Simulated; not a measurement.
InTe, 2 atoms in the cell. It takes space group Fm-3m (No. 225, cubic). Conventional cell: a = 5.718 Å, b = 5.718 Å, c = 5.718 Å, α = 90.00°, β = 90.00°, γ = 90.00°. Te (site symmetry m-3m) is surrounded by 6 In at 2.86 Å. In (site symmetry m-3m) is surrounded by 6 Te at 2.86 Å.  The cell isn't the ideal one: cell squeezed.

- Program: an electronic-structure code
- Task: single point
- Functional: PBE-LYP
- Potentials or basis: all-electron LAPW, relativistic spinors
- Cutoff: 414 eV (chosen from the basis error)
- Basis error allowed: 0.001 eV/atom
- k mesh: 6 × 6 × 6
- Occupations: fermi-dirac, width 0.1 eV
- Spin: spin-orbit coupling, no magnetisation
- Sphere radius (all atoms): 1.144 Å

Potentials or basis: all-electron LAPW, relativistic spinors.

Command:

```console
$ dft run input.yaml --threads 1 --pin off --max-ram 2560MiB --backend cpu --events-out ev --progress --plain --runs-dir out
```

Hardware: 1 thread of Arm Neoverse V1 (shared host).

Task: How long does it take, and how much memory?

Result: Wall time 93 s on 1 thread of Arm Neoverse V1, with other jobs on the host, peak memory 0.43 GiB. Counts: scf iterations 7, plane waves 893, k points 16, bands 78.
